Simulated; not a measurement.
**In2Au: properties at the relaxed cell**

An exercise on one series of results from a longer session: the logs are not shown, and one member is left open.

Computed with an electronic-structure code (DFT PBE, scalar-relativistic, plane waves, PAW, unless a step's input says otherwise).

2 further runs of the same task are left out: 2 set aside as unsound or not needed.

**The starting structure**

Symmetry: Fm-3m, No. 225, cubic system. The conventional cell has a = 6.695 Å, b = 6.695 Å, c = 6.695 Å, α = 90.00°, β = 90.00°, γ = 90.00°. Around In (site symmetry -43m) lie 4 Au at 2.90 Å. Au (site symmetry m-3m) is surrounded by 8 In at 2.90 Å.

Coordinates:

```xyz
3
Lattice="0.0000 3.3474 3.3474 3.3474 0.0000 3.3474 3.3474 3.3474 0.0000" Properties=species:S:1:pos:R:3 pbc="T T T"
In    1.6737    1.6737    1.6737
In    5.0210    5.0210    5.0210
Au    0.0000    0.0000    0.0000
```

This cell was relaxed beforehand with the same method: volume 25.00 Å³/atom, gap on the mesh none (metal).

Set-up of the first run:

The input, input.yaml:

```yaml
crystal:
  lattice:
    - [0.0, 3.347351492, 3.347351492]
    - [3.347351492, 0.0, 3.347351492]
    - [3.347351492, 3.347351492, 0.0]
  atoms:
    - { symbol: In, position: [0.25, 0.25, 0.25] }
    - { symbol: In, position: [0.75, 0.75, 0.75] }
    - { symbol: Au, position: [0.0, 0.0, 0.0] }
basis:
  ecutwfc: 420
kpoints:
  mp_grid: { grid: [12, 12, 12] }
  band_path:
    path:
      - [[0.0, 0.0, 0.0], [0.5, 0.0, 0.5], [0.625, 0.25, 0.625]]
      - [[0.375, 0.375, 0.75], [0.0, 0.0, 0.0], [0.5, 0.5, 0.5], [0.5, 0.25, 0.75], [0.5, 0.0, 0.5]]
    npoints: 14
hamiltonian:
  xc: pbe
scf:
  occupations: { method: gaussian, width: 0.1 }
output:
  forces: true
  stress: true
  eigenvalues: true
  populations: true
  dos: { projected: true, de: 0.02, nscf_kmesh: { grid: [18, 18, 18] } }
  bader: true
```

Steps of the session up to this table: Bands, states and charges; Back to the database's cell; The cell scaled to 0.97 of its volume; Point at V/V0 = 1.03; The cell scaled to 0.94 of its volume; Point at V/V0 = 1.06; Point at V/V0 = 0.91; Point at V/V0 = 1.10; The cell scaled to 0.88 of its volume.

One table of the session follows, with a row left open; its other results are not shown here.

It belongs to the step «Fit of the equation of state». 

```
volume (Å³/atom)  energy above the lowest point (meV/atom)  pressure (GPa)
          22.004                                      77.1            9.53
          22.754                                         ?               ?
          23.504                                      17.2            3.77
          24.254                                       4.3            1.76
          25.004                                       0.0            0.02
          25.754                                       3.4           -1.45
          26.504                                      13.0           -2.65
          27.505                                      33.6           -3.87
```

Q: Estimate the row for volume (Å³/atom) = 22.754 from the others.

Worked estimate for «energy above the lowest point (meV/atom)». A straight line through the neighbours (22.004, 77.1) and (23.504, 17.2) gives 77.1 + (17.2 − 77.1) × (22.754 − 22.004) / (23.504 − 22.004) = 47.1; a parabola fitted to 3 rows on both sides gives 41.5.

**Answer.** energy above the lowest point (meV/atom): 40.4; pressure (GPa): 6.31. In «energy above the lowest point (meV/atom)» the line misses by +6.7 and the parabola by +1.1.

Wall-clock times with 3 atoms in the input, where recorded: PBE single point (9 runs), 3.2 to 24 s each on one thread (processor not recorded); PBE cell relaxation, 9 s on 2 threads of Arm Neoverse V2. The times give a sense of scale, and aren't a controlled comparison. Some hosts were shared, and the program was a development build.
